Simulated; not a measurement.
**AgI: one input, then a changed one**

The cell is COD entry 1509386, as deposited and not checked against the literature; nothing was relaxed.

First run: DFT, PBE, PAW with the program's default frozen-core files, scalar-relativistic.

Command: `dft run input.yaml --threads 1 --pin off --max-ram 2048MiB --backend cpu --events-out ev --progress --plain --runs-dir out` The run took 5.4 s on 1 thread of Arm Neoverse V1, with other jobs on the host, peak memory 0.34 GiB.

```yaml
crystal:
  lattice:
    - [0.0, 3.0335, 3.0335]
    - [3.0335, 0.0, 3.0335]
    - [3.0335, 3.0335, 0.0]
  atoms:
    - { symbol: Ag, position: [0.0, 0.0, 0.0] }
    - { symbol: I, position: [0.5, 0.5, 0.5] }
kpoints:
  mp_grid: { grid: [8, 8, 8] }
scf:
  occupations: { method: fermi_dirac, width: 0.02 }
hamiltonian:
  xc: pbe
  pseudopotentials: { kind: paw }
output:
  forces: true
  stress: true
  eigenvalues: true
  efg: { contact_densities: true }
basis:
  ecutwfc: 350
```

Result: converged; pressure 1.75 GPa; gap on the k mesh 0.60 eV; 6 SCF iterations.

No spin–orbit coupling, which matters for the heavy atoms here.

The input is then changed:

```diff
@@ -8,9 +8,10 @@
     - { symbol: I, position: [0.5, 0.5, 0.5] }
 kpoints:
-  mp_grid: { grid: [8, 8, 8] }
+  mp_grid: { grid: [3, 3, 3] }
 scf:
   occupations: { method: fermi_dirac, width: 0.02 }
+  convergence: { dr2_threshold: 1.0e-09 }
 hamiltonian:
-  xc: pbe
+  xc: lda
   pseudopotentials: { kind: paw }
 output:
@@ -19,4 +20,8 @@
   eigenvalues: true
   efg: { contact_densities: true }
+  write_density: true
+  write_potential: true
+  elf: true
+  volumetric_format: npy
 basis:
   ecutwfc: 350
```

Problem. What does the second run give?

Solution. It converged; pressure -2.44 GPa; gap on the k mesh 1.05 eV (the mesh can miss the band edges); 7 SCF iterations.
